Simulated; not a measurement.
## CdTe under changes of volume

One of the cells (35.334 Å³/atom); the others are scaled copies at fixed shape and fractional positions:

```xyz
4
Lattice="4.6333 0.0000 0.0000 -2.3166 4.0125 0.0000 0.0000 0.0000 7.6024" Properties=species:S:1:pos:R:3 pbc="T T T"
Te    2.3166    1.3375    6.6494
Te    0.0000    2.6750    2.8481
Cd    2.3166    1.3375    3.8040
Cd    0.0000    2.6750    0.0028
```

Measurements of this composition are mostly on another form, of space group No. 216.

* Program: an electronic-structure code
* Functional: PBE
* Potentials or basis: built-in PAW
* Cutoff: 420 eV (not typed: the program's choice for these potentials)
* k mesh: 7 × 7 × 4
* Occupations: fermi-dirac, width 0.05 eV
* Spin: no spin polarisation

```csv
volume (Å³/atom),energy over the lowest point (meV/atom),pressure (GPa),gap on the mesh (eV),largest force (eV/Å)
33.214,33.06,3.8,0.89,0.009
33.921,18.69,2.7,0.82,0.006
34.628,8.70,1.8,0.76,0.002
35.334,2.60,1.0,0.69,0.000
36.041,0.00,0.2,0.63,0.003
36.748,0.52,-0.4,0.57,0.005
37.454,?,?,?,?
```

Q: What does the run at 37.454 Å³/atom give?

A: Energy over the lowest point 3.82 meV/atom; pressure -1.0 GPa; gap on the mesh 0.52 eV; largest force 0.007 eV/Å.

Worked out: A Birch-Murnaghan fit of order 3 (a polynomial in V^(-2/3)) to the other rows has its minimum at 36.27 Å³/atom with B0 = V·E''(V) = 35 GPa and B' = 4.7 at fixed shape and positions, which overstates the stiffness. It gives 3.84 meV/atom at 37.454 Å³/atom, against the run's 3.82, and -dE/dV = -1.0 GPa, against -1.0. A straight line through the other rows of the gap, of slope -3.17 eV per unit of ln V (its deformation potential), extrapolates to 0.51 eV, against the run's 0.52.

Energies are extrapolated to zero smearing.

Caveats: odd divisions of the mesh miss points on the zone boundary, where band edges often lie, so the gap on the mesh can be too wide; spin-orbit coupling is left out, which moves the levels of the heavy elements.

Time and hardware: 7 timed runs behind this (PBE single point; inputs of 4 atoms) took 6.5 to 9.6 s of wall time each (median 8.7 s), on 2 threads of Arm Neoverse V1. Launch command: `dft run input.yaml --threads 2 --pin off --max-ram 5120MiB --backend cpu --events-out ev --progress --plain --runs-dir out`. The hosts were shared, and the program was a development build.
